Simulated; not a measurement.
**SnP: convergence with xc grid**

Input of the first run (xc grid 1); the others differ in this setting and in those tied to it:

The input input.yaml:

```yaml
crystal:
  lattice:
    - [0.0, 2.7793363473, 2.7793363473]
    - [2.7793363473, 0.0, 2.7793363473]
    - [2.7793363473, 2.7793363473, 0.0]
  atoms:
    - { symbol: Sn, position: [0.5, 0.5, 0.5] }
    - { symbol: P, position: [0.0, 0.0, 0.0] }
hamiltonian:
  xc: pbe
  pseudopotentials: { kind: paw_fr }
magnetization:
  noncollinear: true
  spin_orbit: true
kpoints:
  mp_grid: { grid: [7, 7, 7] }
scf:
  occupations: { method: fermi_dirac, width: 0.05 }
output:
  forces: true
  stress: true
  eigenvalues: true
basis:
  xc_grid: 1
```

Potentials or basis: built-in PAW.

The run is started by

```console
$ dft run input.yaml --threads 2 --pin off --max-ram 5632MiB --backend cpu --events-out ev --progress --plain --runs-dir out
```

The cell comes from a database or a generator and needn't be the stable form of this composition.

Hardware: 2 threads of Arm Neoverse V2, with other jobs on the host.

| xc grid | energy less the tightest run, at zero smearing (meV/atom) | SCF cycles | CPU time (s) | peak memory (GiB) |
| --- | --- | --- | --- | --- |
| 1 | 0.00 | 7 | 3.2 | 0.4 |
| 2 | 0.00 | 7 | 3.2 | 0.41 |
| 3 | 0.00 | 7 | 3.5 | 0.42 |
| 4 | 0.00 | 7 | 3.9 | 0.44 |
| 5 | 0.00 | 7 | 4.6 | 0.49 |

Against the tightest run, the energy stays within 1 meV/atom from 1 on. The tightest run that finished is the yardstick and may itself not be fully converged.
